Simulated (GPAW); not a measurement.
The system is Si.

```xyz
2
Lattice="0.0000 2.7219 2.7219 2.7219 0.0000 2.7219 2.7219 2.7219 0.0000" Properties=species:S:1:pos:R:3 pbc="T T T"
Si    2.7219    2.7219    2.7219
Si    4.0828    4.0828    4.0828
```

Base run:

| Property | Result |
| --- | --- |
| Program | GPAW 26.7.0 |
| Functional | BLYP |
| Potentials or basis | PAW data sets generated in the run's folder for this functional |
| Cutoff | 600 eV |
| Basis | pw |
| k mesh | 8 × 8 × 8 |
| Occupations | fermi-dirac, width 0.05 eV |
| Spin | no spin polarisation |

Its results: band gap on the k mesh 0.84 eV, indirect (least direct gap 2.70 eV); pressure 4.4 GPa.

**Question.** After a change of settings the same cell gave: band gap on the k mesh 0.68 eV, indirect (least direct gap 2.56 eV); pressure 3.2 GPa. Which change was it?
A. functional from BLYP to PBEsol
B. functional from BLYP to RPBE; potentials or basis from PAW data sets generated in the run's folder for this functional to the program's PAW data sets (release 1.2.1) made for this functional
C. functional from BLYP to PBEsol; occupations from fermi-dirac, width 0.05 eV to gaussian, width 0.1 eV

**Answer.** B.

Runs at the PBE level aren't shown here.

Wall times with 2 atoms in the input: PBEsol single point, 8 s; BLYP band structure, 34 s; RPBE band structure, 34 s; PBEsol band structure, 35 s. They ran on one thread of Arm Neoverse V1 or Arm Neoverse V2. The times give a sense of scale, and aren't a controlled comparison. The hosts were shared with other jobs, which can slow a run.
